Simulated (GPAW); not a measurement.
# ScS (Fm-3m) in GPAW: a series of runs

One crystal, ScS, is run at these levels: revPBE, BLYP; tasks: band structure.

All numbers are computed with GPAW 26.7.0; they aren't measurements. Logs are shortened: lines on timing, memory, paths and dates and some standing lists are left out, and cuts for length are marked. The log counts tension as positive stress, the text compression.

### 1 Starting point

The structure is cubic, space group Fm-3m (No. 225). The conventional cell has a = 5.166 Å, b = 5.166 Å, c = 5.166 Å, α = 90.00°, β = 90.00°, γ = 90.00°. Around Sc (site symmetry m-3m) lie 6 S at 2.58 Å. Around S (site symmetry m-3m) lie 6 Sc at 2.58 Å.

### 2 Band structure, revPBE

run.py

```python
from ase import Atoms
from ase.dft.bandgap import bandgap
from ase.io import write
from ase.units import GPa
from gpaw import GPAW, PW

atoms = Atoms(['Sc', 'S'],
              cell=[[0.0, 2.583, 2.583],
                    [2.583, 0.0, 2.583],
                    [2.583, 2.583, 0.0]],
              scaled_positions=[[0.5, 0.5, 0.5],
                                [0.0, 0.0, 0.0]],
              pbc=True)

calc = GPAW(mode=PW(600),
            xc='revPBE',
            kpts={'size': (9, 9, 9), 'gamma': True},
            occupations={'name': 'fermi-dirac', 'width': 0.05},
            nbands=19,
            convergence={'density': 1e-05, 'energy': 1e-05},
            maxiter=150,
            txt='gpaw.txt')
atoms.calc = calc
energy = atoms.get_potential_energy()
forces = atoms.get_forces()
stress = atoms.get_stress()
calc.write('gs.gpw')
write('result.traj', atoms)
print(f'Energy: {energy:.6f} eV')
print('Forces (eV/A):')
print(forces.round(4))
print('Stress (GPa):', (stress / GPa).round(3))
print('Fermi level:', round(calc.get_fermi_level(), 4), 'eV')
print(f'Gap: {bandgap(calc)[0]:.4f} eV, direct: {bandgap(calc, direct=True)[0]:.4f} eV')

path = atoms.cell.bandpath('GXWKGLUWLK,UX', npoints=60, eps=1e-4)
bs_calc = calc.fixed_density(kpts=path, symmetry='off', nbands=29,
                             convergence={'bands': 'CBM+6.0', 'eigenstates': 1e-6}, txt='bands.txt')
bs = bs_calc.band_structure()
bs.write('bs.json')
print(f'Gap on the path: {bandgap(bs_calc)[0]:.4f} eV')
```

Potentials or basis: the program's PAW data sets (release 1.2.1) made for this functional, pw.

Started as:

```sh
$ OMP_NUM_THREADS=1 python run.py
```

gpaw.txt:

```text
__  _  _
 | _ |_)|_||  |
 |__||  | ||/\| - 26.7.0

Input parameters:
  mode=PW(ecut=600.0),
  convergence={'density': 1e-05, 'energy': 1e-05},
  kpts=MonkhorstPack(size=(9, 9, 9), gamma=True),
  maxiter=150,
  nbands=19,
  occupations=Occupations(name='fermi-dirac', width=0.05),
  xc=XC(name='revPBE')

Diagonalizing LCAO Hamiltonian
Converting LCAO to pw mode

               Sc

       S

Atoms  # Å, Bohr magnetons
|   | symbol |        x |        y |        z |    initial magnetic moments |
|---|--------|----------|----------|----------|-----------------------------|
| 0 |     Sc | 2.583000 | 2.583000 | 2.583000 | ( 0.0000,  0.0000,  0.0000) |
| 1 |      S | 0.000000 | 0.000000 | 0.000000 | ( 0.0000,  0.0000,  0.0000) |

Unit cell  # Å
| periodic |        x |        y |        z |  lengths |    angles |
|----------|----------|----------|----------|----------|-----------|
|      yes | 0.000000 | 2.583000 | 2.583000 | 3.652914 | 60.000000 |
|      yes | 2.583000 | 0.000000 | 2.583000 | 3.652914 | 60.000000 |
|      yes | 2.583000 | 2.583000 | 0.000000 | 3.652914 | 60.000000 |

Number of symmetries: 48
[... 51 lines left out ...]

BZ-sampling:
  Number of BZ points: 729
  Number of IBZ points: 35

  Monkhorst-Pack size: [9, 9, 9]
  Monkhorst-Pack shift: [0, 0, 0]

K-points  # in reciprocal-cell coordinates
|     |                                coordinates |     weight |
|-----|--------------------------------------------|------------|
|   0 | (  0.00000000,   0.00000000,   0.00000000) | 0.00137174 |
|   1 | (  0.11111111,   0.11111111,   0.00000000) | 0.00823045 |
|   2 | (  0.11111111,   0.11111111,   0.11111111) | 0.01097394 |
|   3 | (  0.22222222,   0.11111111,   0.11111111) | 0.01646091 |
|   4 | (  0.22222222,   0.22222222,   0.00000000) | 0.00823045 |
|   5 | (  0.22222222,   0.22222222,   0.11111111) | 0.03292181 |
|   6 | (  0.22222222,   0.22222222,   0.22222222) | 0.01097394 |
|   7 | (  0.33333333,   0.22222222,   0.11111111) | 0.03292181 |
|   8 | (  0.33333333,   0.22222222,   0.22222222) | 0.03292181 |
|   9 | (  0.33333333,   0.33333333,  -0.33333333) | 0.01646091 |
| ... |                                            |            |
|  34 | (  0.44444444,   0.44444444,   0.44444444) | 0.01097394 |

Plane wave coefficients: 1167
Cutoff: 600.0 eV

Spin-components: 1 (collinear spins)
Bands:           19
Projectors:      11
Spin-degeneracy: 2
Datatype:        complex128

Parallelization:
  kpt:    1
  domain: 1
  band:   1

Density:
  Valence electrons: 17.0
  Components: 1
  Grid points: [21 21 21]
  Charge: 0.0  # |e|

Potential:
  Grid points: [21 21 21]

species:
  Sc:
    name:    Scandium
    Z:       21.0
    valence: 11
    core:    10
    charge:  0.0  # [|e|]
    compensation charges:
      type: gauss
      rc: 0.39  # [Å]
      lmax: 2
    cutoffs:
      filter: 2.14  # [Å]
      core: 1.08  # [Å]
    projectors
    | kind |    occ | energy [eV] | rcut [Å] |
    |------|--------|-------------|----------|
    |   3s |  2.000 |     -55.100 |    1.228 |
    |   4s |  2.000 |      -4.149 |    1.228 |
    |   3p |  6.000 |     -33.647 |    1.281 |
    |   4p |  0.000 |      -1.463 |    1.281 |
    |   3d |  1.000 |      -3.186 |    1.196 |
    |    d |        |      24.025 |    1.196 |

    Using partial waves for Sc as LCAO basis

  S:
    name:    Sulfur
    Z:       16.0
    valence: 6
    core:    10
    charge:  0.0  # [|e|]
    compensation charges:
      type: gauss
      rc: 0.24  # [Å]
      lmax: 2
    cutoffs:
      filter: 1.77  # [Å]
      core: 1.66  # [Å]
    projectors
    | kind |    occ | energy [eV] | rcut [Å] |
    |------|--------|-------------|----------|
    |   3s |  2.000 |     -17.230 |    0.974 |
    |   3p |  4.000 |      -6.978 |    0.979 |
    |    s |        |       9.981 |    0.974 |
    |    p |        |      20.234 |    0.979 |
    |    d |        |       0.000 |    0.900 |

    Using partial waves for S as LCAO basis

Reference energy: -31652.640226  # eV

eigensolver:
  PPCG
  Converge bands: occupied
  niter=2

density mixing:
  MSR1-Mixer
  Pratt-step length: 0.05
  Maximum mixing coefficient: 0.75
  Old densities: 10
  SVD Regularization: 0.005
  Good broyden scale: 1.0
  Trust region scale: 1.0
  Backstep threshold: 4.0
  History deletion threshold: 6.0
  Fourier metric: weight=20.0, sigma=0.015

occupation numbers:
  Fermi-Dirac:
    width: 0.0500  # eV

poisson solver:
  ecut: 4800.0  # eV

xc functional:
  name: revPBE with 2 nearest neighbor stencil

convergence criteria:
- Maximum integral of absolute [dens]ity change: 1e-05 electrons / valence electron
- Maximum [total energy] change in last 3 cyles: 1e-05 eV / valence electron
- Maximum integral of absolute [eigenst]ate change: 4e-08 eV^2 / valence electron
maximum number of iterations: 150

SCF iterations
|iter     | |      energy | eigst |  dens |
|---------|-|-------------|-------|-------|
|iter:   1| |  -11.969885 | +0.50 |       |
|iter:   2| |  -11.950474 | -1.57 | -1.32 |
|iter:   3| |  -11.874222 | -1.82 | -1.36 |
|iter:   4| |  -11.881204 | -3.20 | -1.83 |
|iter:   5| |  -11.883929 | -3.26 | -2.15 |
|iter:   6| |  -11.883937 | -5.37 | -3.54 |
|iter:   7| |  -11.883939c| -6.39 | -4.00 |
|iter:   8| |  -11.883939c| -7.92c| -4.84 |
|iter:   9| |  -11.883939c| -8.82c| -5.70c|

Converged in 9 steps
Energy contributions relative to reference atoms: (reference = -31652.640226)

Energy contributions:
  Kinetic:          10.636357
  Coulomb:          -9.775449
  Zero:              0.206899
  External:          0.000000
  Xc:              -12.947457
  Entropy:          -0.008578
  Spinorbit:         0.000000
  ----------------------------
  Free energy:     -11.888228
  Extrapolated:    -11.883939

dipole moment: (-16.534088, -16.534088, -16.534088)  # |e|*Ang

Fermi level: 9.610
Eigenvalues  # (at kpt = [0.000, 0.000, 0.000])
| band index |      eig [eV] | occ [0-2] |
|------------|---------------|-----------|
|          0 |       -40.832 |     2.000 |
|        ... |               |           |
|          3 |       -19.393 |     2.000 |
|          4 |        -6.043 |     2.000 |
|          5 |         6.569 |     2.000 |
|          6 |         6.569 |     2.000 |
|          7 |         6.569 |     2.000 |
|          8 |         9.298 |     1.996 |
[... 8 lines left out ...]
|         17 |        19.842 |     0.000 |
|         18 |        23.337 |     0.000 |

No gap
No difference between direct/indirect transitions

Forces  # eV/Ang
|       x |        y |        z |
|---------|----------|----------|
| 0.00000 | -0.00000 | -0.00000 |  # Sc   0
| 0.00000 |  0.00000 |  0.00000 |  # S    1

Stress tensor  # eV/Ang^3
|         x |         y |         z |
|-----------|-----------|-----------|
| -0.031429 |  0.000000 |  0.000000 |
|  0.000000 | -0.031429 |  0.000000 |
|  0.000000 |  0.000000 | -0.031429 |

# Writing to gs.gpw (mode='')
```

Wall time 43 s (1 thread of Arm Neoverse V1, shared host); peak memory 0.22 GiB.

Results:

```
Free energy             : -11.8882 eV
Pressure                : 5.0 GPa
Band gap along the path : none (metal or under the smearing width)
```

Levels at the corners of the path, in eV from the Fermi level:
```tsv
point	band 5	band 6	band 7	band 8	band 9	band 10	band 11	band 12
Γ	-15.65	-3.04	-3.04	-3.04	-0.31	-0.31	-0.31	0.19
X	-14.50	-6.46	-4.29	-4.29	-2.21	1.06	2.32	2.32
W	-14.30	-5.84	-5.84	-5.46	0.80	0.80	1.96	2.33
K	-14.33	-6.17	-5.94	-4.73	-0.48	1.98	2.16	2.43
Γ	-15.65	-3.04	-3.04	-3.04	-0.31	-0.31	-0.31	0.19
L	-14.23	-7.58	-5.05	-5.05	1.78	1.78	2.04	2.33
U	-14.33	-6.17	-5.94	-4.73	-0.48	1.98	2.16	2.43
W	-14.30	-5.84	-5.84	-5.46	0.80	0.80	1.96	2.33
L	-14.23	-7.58	-5.05	-5.05	1.78	1.78	2.04	2.33
K	-14.33	-6.17	-5.94	-4.73	-0.48	1.98	2.16	2.43
U	-14.33	-6.17	-5.94	-4.73	-0.48	1.98	2.16	2.43
X	-14.50	-6.46	-4.29	-4.29	-2.21	1.06	2.32	2.32
```

### 3 Band structure, BLYP

run.py: that of step 2 with these lines changed.

```diff
@@ -4,3 +4,5 @@
 from ase.units import GPa
-from gpaw import GPAW, PW
+from gpaw import GPAW, PW, setup_paths
+
+setup_paths.insert(0, '.')
 
@@ -15,3 +17,3 @@
 calc = GPAW(mode=PW(600),
-            xc='revPBE',
+            xc='BLYP',
             kpts={'size': (9, 9, 9), 'gamma': True},
@@ -20,2 +22,3 @@
             convergence={'density': 1e-05, 'energy': 1e-05},
+            eigensolver='davidson',
             maxiter=150,
@@ -35,3 +38,3 @@
 
-path = atoms.cell.bandpath('GXWKGLUWLK,UX', npoints=60, eps=1e-4)
+path = atoms.cell.bandpath('GXWKGLUWLK,UX', npoints=100, eps=1e-4)
 bs_calc = calc.fixed_density(kpts=path, symmetry='off', nbands=29,
```

Potentials or basis: PAW data sets generated in the run's folder for this functional, pw.

Started as:

```sh
$ gpaw-setup -f BLYP S Sc
$ OMP_NUM_THREADS=1 python run.py
```

It took 91 s on 1 thread of Arm Neoverse V1, shared host; peak memory 0.24 GiB.

The run converged. Its results:

```
Free energy             : -11.0933 eV
Pressure                : 7.8 GPa
Band gap along the path : none (metal or under the smearing width)
```

Levels at the corners of the path, in eV from the Fermi level:
```tsv
point	band 6	band 7	band 8	band 9	band 10	band 11
Γ	-3.06	-3.06	-3.06	-0.33	-0.33	-0.33
X	-6.33	-4.26	-4.26	-2.10	0.97	2.19
W	-5.73	-5.73	-5.44	0.77	0.77	1.91
K	-6.05	-5.86	-4.72	-0.44	1.87	2.05
Γ	-3.06	-3.06	-3.06	-0.33	-0.33	-0.33
L	-7.46	-5.05	-5.05	1.67	1.67	1.95
U	-6.05	-5.86	-4.72	-0.44	1.87	2.05
W	-5.73	-5.73	-5.44	0.77	0.77	1.91
L	-7.46	-5.05	-5.05	1.67	1.67	1.95
K	-6.05	-5.86	-4.72	-0.44	1.87	2.05
U	-6.05	-5.86	-4.72	-0.44	1.87	2.05
X	-6.33	-4.26	-4.26	-2.10	0.97	2.19
```
